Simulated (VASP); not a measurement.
The system is YbP.

```
CELL_PARAMETERS angstrom
0.00000 2.77575 2.77575
2.77575 0.00000 2.77575
2.77575 2.77575 0.00000
ATOMIC_POSITIONS crystal
Yb 0.50000 0.50000 0.50000
P 0.00000 0.00000 0.00000
```

Base run:

| Item | Value |
| --- | --- |
| Program | VASP 6.6.1 |
| Functional | PBEsol |
| Potentials or basis | VASP PAW PBE potentials, release 64 (Yb, P) |
| Cutoff | 520 eV |
| k mesh | 10 × 10 × 10 |
| Occupations | fermi-dirac, width 0.05 eV |
| Spin | collinear spin, ferromagnetic start |
| Starting moments | [1.0, 0.0] μB |
| Hubbard terms | Yb f U = 2 eV |

Its results: band gap on the k mesh none (metal or under the smearing width); pressure -0.1 GPa; net moment 0.00 μB per cell.

Task: The run is repeated on the same cell with these changes: hubbard terms from Yb f U = 2 eV to Yb f U = 6 eV. What comes out?

Result: Band gap on the k mesh none (metal or under the smearing width); pressure 1.2 GPa; net moment 0.00 μB per cell.

Caveats: the PAW data sets were made with another functional, which shifts forces and pressure a little; spin-orbit coupling is left out, which moves the levels of the heavy elements.

Timing: two timed runs behind this (inputs of 2 atoms) needed 4 min of wall time each, on one MPI rank of Intel Xeon Platinum 8259CL (Skylake/Cascade Lake). Launch command: `mpirun -np 1 vasp_std > vasp.out`. The hosts were shared with other jobs, which can slow a run.
